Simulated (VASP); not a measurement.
# Li₂Se, equation of state: which settings are enough?

Li₂Se, Fm-3m (no. 225), 3 atoms in the cell. RPBE; PAW potentials Se, Li (PBE set). VASP 6.6.1.

Wanted: equilibrium volume within 2.5 %; bulk modulus within 12.5 %.

What the run is for: choice of potentials; Volumes (times the given one): 0.91, 0.94, 0.97, 1, 1.03, 1.06, 1.09.

## Potentials and cutoff

| Potentials and cutoff | Equilibrium volume (Å³/atom) | Bulk modulus (GPa) | Time (s) |
|---|---|---|---|
| Se_GW Li_sv_GW, ENCUT 700 | 18.79 | 31.43 | 78 |
| Se Li_sv, ENCUT 800 | 18.74 | 31.71 | 94 |
| Se_GW Li_GW, ENCUT 450 | 18.83 | 31.46 | 46 |
| Se Li, ENCUT 450 | 18.87 | 31.4 | 38 |

## Question

For each series: keep the first row unless others stay within the tolerance and take at least 30 % less time, and then take the fastest.

## Answer

- Potentials and cutoff: Se Li, ENCUT 450

## All choices together

| Input | Equilibrium volume (Å³/atom) | Bulk modulus (GPa) | Time (s) |
|---|---|---|---|
| chosen settings | 18.87 | 31.4 | 38 |
| reference settings throughout | 18.79 | 31.43 | 78 |

The tolerance is met.

## The input

INCAR:
```
SYSTEM = Li2Se
GGA = RP ; ISMEAR = 0
SIGMA = 0.03 ; LWAVE = .FALSE.
LCHARG = .FALSE. ; ISIF = 2
NSW = 0 ; ENCUT = 450
PREC = Accurate ; LASPH = .TRUE.
LREAL = .FALSE. ; ALGO = Normal
EDIFF = 1E-7 ; NELM = 120
GGA_COMPAT = .FALSE. ; EFERMI = MIDGAP
```

KPOINTS:
```
k-points
0
Gamma
  7 7 7
```

POSCAR.step1:
```
Li2Se
1.0
    0.0000000000      2.9095789553      2.9095789553
    2.9095789553      0.0000000000      2.9095789553
    2.9095789553      2.9095789553      0.0000000000
Se Li
1 2
Direct
    0.0000000000      0.0000000000      0.0000000000
    0.7500000000      0.7500000000      0.7500000000
    0.2500000000      0.2500000000      0.2500000000
```

POSCAR.step2:
```
Li2Se
1.0
    0.0000000000      2.9412072914      2.9412072914
    2.9412072914      0.0000000000      2.9412072914
    2.9412072914      2.9412072914      0.0000000000
Se Li
1 2
Direct
    0.0000000000      0.0000000000      0.0000000000
    0.7500000000      0.7500000000      0.7500000000
    0.2500000000      0.2500000000      0.2500000000
```

POSCAR.step3:
```
Li2Se
1.0
    0.0000000000      2.9721696435      2.9721696435
    2.9721696435      0.0000000000      2.9721696435
    2.9721696435      2.9721696435      0.0000000000
Se Li
1 2
Direct
    0.0000000000      0.0000000000      0.0000000000
    0.7500000000      0.7500000000      0.7500000000
    0.2500000000      0.2500000000      0.2500000000
```

POSCAR.step4:
```
Li2Se
1.0
    0.0000000000      3.0025000000      3.0025000000
    3.0025000000      0.0000000000      3.0025000000
    3.0025000000      3.0025000000      0.0000000000
Se Li
1 2
Direct
    0.0000000000      0.0000000000      0.0000000000
    0.7500000000      0.7500000000      0.7500000000
    0.2500000000      0.2500000000      0.2500000000
```

POSCAR.step5:
```
Li2Se
1.0
    0.0000000000      3.0322296562      3.0322296562
    3.0322296562      0.0000000000      3.0322296562
    3.0322296562      3.0322296562      0.0000000000
Se Li
1 2
Direct
    0.0000000000      0.0000000000      0.0000000000
    0.7500000000      0.7500000000      0.7500000000
    0.2500000000      0.2500000000      0.2500000000
```

POSCAR.step6:
```
Li2Se
1.0
    0.0000000000      3.0613874993      3.0613874993
    3.0613874993      0.0000000000      3.0613874993
    3.0613874993      3.0613874993      0.0000000000
Se Li
1 2
Direct
    0.0000000000      0.0000000000      0.0000000000
    0.7500000000      0.7500000000      0.7500000000
    0.2500000000      0.2500000000      0.2500000000
```

POSCAR.step7:
```
Li2Se
1.0
    0.0000000000      3.0900002559      3.0900002559
    3.0900002559      0.0000000000      3.0900002559
    3.0900002559      3.0900002559      0.0000000000
Se Li
1 2
Direct
    0.0000000000      0.0000000000      0.0000000000
    0.7500000000      0.7500000000      0.7500000000
    0.2500000000      0.2500000000      0.2500000000
```

Commands (each step's output is kept before the next begins):
```
cat potpaw_PBE.64/Se/POTCAR potpaw_PBE.64/Li/POTCAR > POTCAR
cp POSCAR.step1 POSCAR
mpirun -np 1 vasp_std > vasp.out
cp POSCAR.step2 POSCAR
mpirun -np 1 vasp_std > vasp.out
cp POSCAR.step3 POSCAR
mpirun -np 1 vasp_std > vasp.out
cp POSCAR.step4 POSCAR
mpirun -np 1 vasp_std > vasp.out
cp POSCAR.step5 POSCAR
mpirun -np 1 vasp_std > vasp.out
cp POSCAR.step6 POSCAR
mpirun -np 1 vasp_std > vasp.out
cp POSCAR.step7 POSCAR
mpirun -np 1 vasp_std > vasp.out
```

Limits: Total energies under different potentials can't be compared; the cell and the gap can.

The chosen input took VASP 6.6.1 38 s on 1 core (Intel Xeon 6975P-C (Granite Rapids)), a shared host.
